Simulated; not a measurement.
## CsHgCl₃ under strain

Computed with DFT PBE, scalar-relativistic, plane waves, PAW. Run with 420 eV cutoff, 8×8×8 k-mesh, Gaussian smearing of 0.10 eV, no spin polarisation.

Reference structure (relaxed):

```
Cs Hg Cl
1.0
     5.39595    0.00000    0.00000
     0.00000    5.39595    0.00000
     0.00000    0.00000    5.39595
Cs Hg Cl
1 1 3
Direct
  0.00000 0.00000 0.00000
  0.50000 0.50000 0.50000
  0.00000 0.50000 0.50000
  0.50000 0.00000 0.50000
  0.50000 0.50000 0.00000
```

Deformation: uniaxial strain along c, with the lengths of a and b and the atoms relaxed and the angles held, all within the symmetry that the strain leaves. Energies are extrapolated to zero smearing.

Spin–orbit coupling is left out, which can shift energies with elements as heavy as these.

```tsv
strain (%)	ΔE (meV/atom)	a (Å)	b (Å)	c (Å)
-4.5	7.5	5.480	5.480	5.153
-3.0	3.1	5.451	5.451	5.234
-1.5	0.7	5.423	5.423	5.315
+0.0	0.0	5.396	5.396	5.396
+1.5	0.6	5.372	5.372	5.477
+3.0	2.3	5.349	5.349	5.558
+4.5	5.1	5.329	5.329	5.639
```

(1) What stiffness (1/V) d²E/dε² at zero strain does a cubic fit over all points give?

(2) How does the free axis a answer a small strain?

Results:

(1) A cubic fit gives (1/V) d²E/dε² = 32 GPa at zero strain (Young's modulus along this axis, angles held).

(2) Between the innermost points its strain is -0.32 times the applied one.

Symmetry holds off the tilts and polar distortions that many cubic perovskites undergo.

Cost: 7 runs of about 9 core-minutes in all, on Arm Neoverse V1 (shared hosts).